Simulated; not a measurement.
TaO2:

```
Ta O
1.0
     5.00715    0.00000    0.00000
     0.00000    5.00715    0.00000
     0.00000    0.00000    2.87610
Ta O
2 4
Cartesian
  2.5036 2.5036 0.0000
  0.0000 0.0000 1.4381
  3.9320 3.9320 0.0000
  1.0752 1.0752 0.0000
  1.4284 3.5787 1.4381
  3.5787 1.4284 1.4381
```

The cell comes from a database or a generator and needn't be the stable form of this composition.

Base run:

* Program: an electronic-structure code
* Functional: PBEsol
* Potentials or basis: built-in PAW
* Cutoff: 420 eV
* Density cutoff: 1680 eV
* k mesh: 6 × 6 × 9
* Occupations: fermi-dirac, width 0.05 eV
* Spin: no spin polarisation
* Hubbard terms: Ta d U = 8 eV

Its results: band gap on the k mesh none (metal or under the smearing width); pressure 0.2 GPa; largest force 0.065 eV/Å.

Q: The run is repeated on the same cell with these changes: hubbard terms from Ta d U = 8 eV to Ta d U = 4 eV. What comes out?

A: Band gap on the k mesh none (metal or under the smearing width); pressure -3.9 GPa; largest force 0.145 eV/Å.

Caveats: U without spin polarisation on a metal has little footing; the PAW data sets come from PBE, with cores solved anew for the run's functional, which leaves a small shift of forces and pressure.

Not every run made on this cell is shown here.

Timing: of two timed runs behind this (PBEsol+U band structure; inputs of 6 atoms), the shorter needed 11 s of wall time and the longer 14 s, on 2 threads of Arm Neoverse V1. Launch command: `dft run input.yaml --threads 2 --pin off --max-ram 5632MiB --backend cpu --events-out ev --progress --plain --runs-dir out`. The hosts were shared with other jobs. The program was a development build.
